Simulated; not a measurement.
# LaAlGe (I4_1md): response to moved atoms and strain

Aim: move atoms of LaAlGe (I4_1md) or strain its cell, and read the forces, the stress and the rise in energy.

Program: an electronic-structure code. Level of theory: DFT PBE with spin–orbit coupling, plane waves, PAW. These are calculated values, not measurements.

2 further runs of the same task are left out: 1 for a known fault of the program, 1 that didn't finish. Runs told in other sessions of the task aren't counted.

### Step 1. Starting point

Symmetry: I4_1md, No. 109, tetragonal system. Conventional cell: a = 4.372 Å, b = 4.372 Å, c = 14.860 Å, α = 90.00°, β = 90.00°, γ = 90.00°. Around La (site symmetry 2mm) lie 6 Al at 3.30 to 3.33 Å and 6 Ge at 3.30 to 3.33 Å. Around Al (site symmetry 2mm) lie 3 Ge at 2.48 to 2.51 Å. Ge (site symmetry 2mm) is surrounded by 3 Al at 2.48 to 2.51 Å.

Coordinates:

```xyz
6
Lattice="-2.1862 2.1862 7.4298 2.1862 -2.1862 7.4298 2.1862 2.1862 -7.4298" Properties=species:S:1:pos:R:3 pbc="T T T"
La    0.0000    0.0000   11.1358
La    0.0000    2.1862   -0.0089
Al    0.0000    0.0000    4.9462
Al    2.1862    0.0000    1.2313
Ge    0.0000    0.0000    2.4673
Ge    0.0000    2.1862    6.1822
```

This cell comes from an earlier session at PBE with spin–orbit coupling: 23.674 Å³/atom at -0.02 GPa, on a 10×10×10 mesh.

The changes: atom 4 (Al) moved 0.12 Å along x; strain e1 = +0.03, atoms carried along.

### Step 2. Atom 4 (Al) moved 0.12 Å along x

File input.yaml:

```yaml
crystal:
  lattice:
    - [-2.1862368831, 2.1862368831, 7.429803656]
    - [2.1862368831, -2.1862368831, 7.429803656]
    - [2.1862368831, 2.1862368831, -7.429803656]
  atoms:
    - { symbol: La, position: [0.7493983397, 0.7493983397, 0.0] }
    - { symbol: La, position: [0.4993983397, -0.0006016603, 0.5] }
    - { symbol: Al, position: [0.3328623739, 0.3328623739, 0.0] }
    - { symbol: Al, position: [0.0828623739, 0.6103067924, 0.5274444185] }
    - { symbol: Ge, position: [0.1660392863, 0.1660392863, 0.0] }
    - { symbol: Ge, position: [0.9160392863, 0.4160392863, 0.5] }
basis:
  ecutwfc: 420
  ecutrho_ratio: 4
kpoints:
  mp_grid: { grid: [10, 10, 10] }
hamiltonian:
  xc: pbe
scf:
  occupations: { method: gaussian, width: 0.05 }
output:
  forces: true
  stress: true
  eigenvalues: true
  populations: true
  hubbard: { sites: [{ species: La, l: f }] }
  write_density: true
  write_potential: true
  elf: true
  volumetric_format: npy
magnetization:
  noncollinear: true
  spin_orbit: true
```

Started as:

```console
dft run input.yaml --threads 4 --pin off --max-ram 7168MiB --backend cpu --events-out ev --progress --plain --runs-dir out
```

Standard output, shortened:

```text
Warning: RAYON_NUM_THREADS=4 ignored (pool sized by the plan → 4); use --threads N
[...]
La: projections on atomic orbitals take those of the free atom [Kr 4d10] 4f0 5s2 5p6 5d1 6s2, of charge +0.00 (hamiltonian.pseudopotentials.projection_atoms); the dataset's partial waves leave at most 8.5e-6 of an orbital's norm unspanned inside its sphere
[...]
Pseudopotentials: kind: paw_fr
Pseudopotential: La, paw_fr, valence charge 11, recommended cutoff 420 eV (normal), La.paw#standard-fr
Pseudopotential: Al, paw_fr, valence charge 3, recommended cutoff 420 eV (normal), Al.paw#standard-fr
Pseudopotential: Ge, paw_fr, valence charge 14, recommended cutoff 420 eV (normal), Ge.paw#standard-fr
Functional definition: PBE
[...]
non-collinear run that drives no moment, with spin-orbit: no starting moment large enough to seed its density (crystal.atoms[].spin), no starting occupations that ask for one, no magnetisation constraint and no magnetic field, so the semilocal B_xc is pinned to zero
Crystal: 6 atoms, lattice volume = 142.047 Å³
Basis set: ecut = 420 eV, 2793 PW (Γ), FFT grids on a1−a2, a2, a1+a3, exchange–correlation on 90×108×60 points (8 copies of the dense FFT grid, shifted against one another)
Bands: 68, of which v1, the nominal top of the filled ones, is band 56 counted from 1 (55 counted from 0)
Symmetry: 2 space group operations + 2 with time reversal
[...]
  site 5: m = (+0.0000, +0.0000, +0.0000) μB, |m| = 0.0000 μB  (R = 1.02 Å)
Free energy (F): -22180.214051 eV
[...]
E sigma→0 (E₀):  -22180.213354 eV
Entropy (-TS):   -0.001392 eV (-0.232 meV/atom)
Fermi energy:    10.430149 eV
[...]
--- Forces (eV/Å), atoms counted from 1 ---
  atom   1  La    -0.00584794     0.00000000    -0.00813473
  atom   2  La     0.28120152     0.00000000    -0.01430214
  atom   3  Al     0.02000622     0.00000000     0.00275426
  atom   4  Al    -1.05085310     0.00000000    -0.10288830
  atom   5  Ge     0.77790508     0.00000000     0.11237759
  atom   6  Ge    -0.02242163     0.00000000     0.01018129
[...]
--- Stress (GPa, compression-positive) ---
        0.364579       0.000000       0.416544
        0.000000       0.048097       0.000000
        0.416543       0.000000       0.068205
  P = ⅓ Tr σ = 0.1603 GPa (1.603 kbar)
--- Band table (eV; the first three rows and the last of 282) ---
[...]
--- Löwdin populations: 6 sites ---
  site symbol       q [e]
     0     La     10.7189
     1     La     10.7205
     2     Al      2.9629
     3     Al      2.9626
     4     Ge     14.2566
     5     Ge     14.2544
  spilling = 0.002216 (of n_electrons = 56.000000)
--- Occupation matrices: 2 shells (Löwdin-built; ε = 2.00e-2, provisional) ---
  La0 f_4F: site group Cs (m)
  La0 f_4F spinor Tr n = 0.1513  λ = 0.007 0.007 0.009 0.009 0.010 0.010 0.010 0.010 0.012 0.012 0.013 0.013 0.014 0.014  [14× z3 0.14 E1/2(1.00)]
  La1 f_4F: site group Cs (m)
  La1 f_4F spinor Tr n = 0.1519  λ = 0.007 0.007 0.009 0.009 0.010 0.010 0.011 0.011 0.012 0.012 0.013 0.013 0.014 0.014  [14× z3 0.14 E1/2(1.00)]
  Tr n, λ and their labels are of the run-group-symmetrised matrices; stabiliser: 4 of 4 elements of G0×{1,Θ} (closed), max defect 4.6e-17 at τ = 4.2e-3
```

Run time: 2.1 min. Hardware: 4 threads of AMD EPYC 9R45 (Zen 5), shared host; peak memory 4.4 GiB.

Result: volume 23.674 Å³/atom, pressure 0.16 GPa, metallic.

Forces on the atoms, as numbers:

```
atom  x (eV/Å)  y (eV/Å)  z (eV/Å)
 La2     0.281     0.000    -0.014
 Al4    -1.051     0.000    -0.103
 Ge5     0.778     0.000     0.112
 Ge6    -0.022     0.000     0.010
```

Axes a, b and c in the maps are those of this run's conventional cell (a, b, c = 15.490, 4.372, 4.372 Å).

Density in a lattice plane of the grid's cell (edges 15.49 and 4.37 Å, at 0.000 of the third edge), which holds La and Al and Ge.

Values in e/Å³, 6 rows by 12 columns:
```
 0.11  0.32  0.18  0.07  0.07  0.25  1.48  0.14  0.16  0.34 49.29  0.25
 0.25 13.95  0.24  0.07  0.07  0.10  0.15  0.15  0.06  0.34  1.19  0.26
 0.38 12.18  0.17  0.55  0.14  0.09  0.07  0.15  0.17  0.15  0.23  0.07
 0.22  0.32  0.17  1.53  0.30  0.08  0.15  0.14  0.13  0.08  0.15  0.10
 0.09  0.08  0.29  1.53  0.14  0.10  1.48  0.29  0.09  0.08  0.21  0.21
 0.06  0.08  0.17  0.55  0.06  0.26  1.33  0.30  0.13  0.15  1.02  0.22
```
Columns run along the first of these edges and rows up along the second, over one cell in 12 and 6 even steps from the bottom left corner. Atoms in the plane (fractional): La at (0.25, 0.25), La at (0.50, 0.00), Al at (0.67, 0.67), Al at (0.92, 0.44), Ge at (0.83, 0.83), Ge at (0.08, 0.58).

ELF in the same plane.

Ten even steps from ' ' (0.02) to '@' (0.84):
```
==##****==..  ..::  --@@@@##::##==++%%--  ::**==
%%==  ::**::      ....::..  ==..----%%==--####++
@@--  ====..%%##..::++==....======%%**++##++..::
##******..@@--@@++::++........**@@**::::++::  ++
--====..==@@--@@......##@@@@==--**++::--##@@##--
..::==::..##%%..    --@@  @@====@@##**++--==**::
```
Columns run along the first of these edges and rows up along the second, over one cell in 24 and 6 even steps from the bottom left corner. Atoms in the plane (fractional): La at (0.25, 0.25), La at (0.50, 0.00), Al at (0.67, 0.67), Al at (0.92, 0.44), Ge at (0.83, 0.83), Ge at (0.08, 0.58).

Both are smooth fields of the valence electrons: close to the nuclei they are not physical.

The highest ELF values outside the cores: 0.79 on the Al–Ge line, 1.0 Å from Al; 0.79 beside Al, off the lines to its neighbours, 1.1 Å from Al; 0.66 beside Ge, off the lines to its neighbours, 1.3 Å from Ge.

(Part 1 of 2 ends here.)
